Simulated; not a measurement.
How MgO converges under different mixers and occupations

System: MgO, an experimental structure (space group Fm-3m); the cell holds 2 atoms. Source: COD entry 1011118; the sample's temperature and pressure aren't taken into account, and it need not be the stable phase.

```
Mg O
1.0
     0.00000    2.10000    2.10000
     2.10000    0.00000    2.10000
     2.10000    2.10000    0.00000
Mg O
1 1
Direct
  0.00000 0.00000 0.00000
  0.50000 0.50000 0.50000
```

Atoms are numbered from 1 in the order listed.

Method: DFT, r2SCAN, PAW, plane waves, scalar-relativistic (development build ahead of 0.2.0).

```json
{"Plane-wave cutoff": "500 eV", "k-point mesh": "9×9×9 (Γ-centred)", "Occupations": "Fermi–Dirac smearing, 0.05 eV", "Spin": "off"}
```

The starting density is a sum of atomic densities corrected by a trained network, so it is already close to self-consistency.

Gaps of semilocal functionals run low against measured ones.

The run was started with:
```sh
dft run input.yaml --threads 2 --pin off --max-ram 5120MiB --backend cpu --events-out ev --progress --plain --runs-dir out
```

Machine: 2 threads of Arm Neoverse V1, on a shared host.

Each row changes the named settings. The search for lower states is off throughout, and rows that name a mixer don't switch to direct minimisation unless they say so. “A, then B” is a new run with the settings A changed by B. Counts include iterations that the program adds to test a close or to solve more bands, and some failed runs stop two short of their limit.

```csv
settings,iteration limit,outcome,wall time (s),result against the default run
default SCF settings,default,converged in 6 iterations,1.1,reference
"linear mixing, β 0.2, Kerker",80,converged in 40 iterations,2.8,the same free energy
"Broyden, β 0.9, history 2, no preconditioner",80,converged in 6 iterations,1.1,the same free energy
"Anderson, β 0.5, backtracking line search",80,converged in 6 iterations,1.1,the same free energy
"Gaussian smearing, width 0.3 eV",80,converged in 6 iterations,1.1,"free energy unchanged, zero-width estimate unchanged"
"Fermi–Dirac width 0.003 eV, no switch to direct minimisation",80,converged in 6 iterations,1.1,"free energy unchanged, zero-width estimate unchanged"
fixed occupations,80,converged in 6 iterations,1,"free energy unchanged, zero-width estimate unchanged"
"one k-point (Gamma), no switch to direct minimisation",80,converged in 6 iterations,0.61,"free energy shifted by +5504 meV/atom, pressure 76.6 GPa against 0.5"
"Broyden, β 0.5, preconditioner Kerker",80,converged in 7 iterations,1.1,the same free energy
"Broyden, β 0.7, preconditioner LDOS",80,converged in 6 iterations,1.1,the same free energy
direct minimisation,150,converged in 4 iterations,1.7,the same free energy
```

With the default settings (MSR1 mixing, preconditioner none) the run converges, with a gap of 5.72 eV on the k-mesh. At the default threshold and band count the same state takes 4 iterations at best (“direct minimisation”) and 40 at worst (“linear mixing, β 0.2, Kerker”). All runs converged.
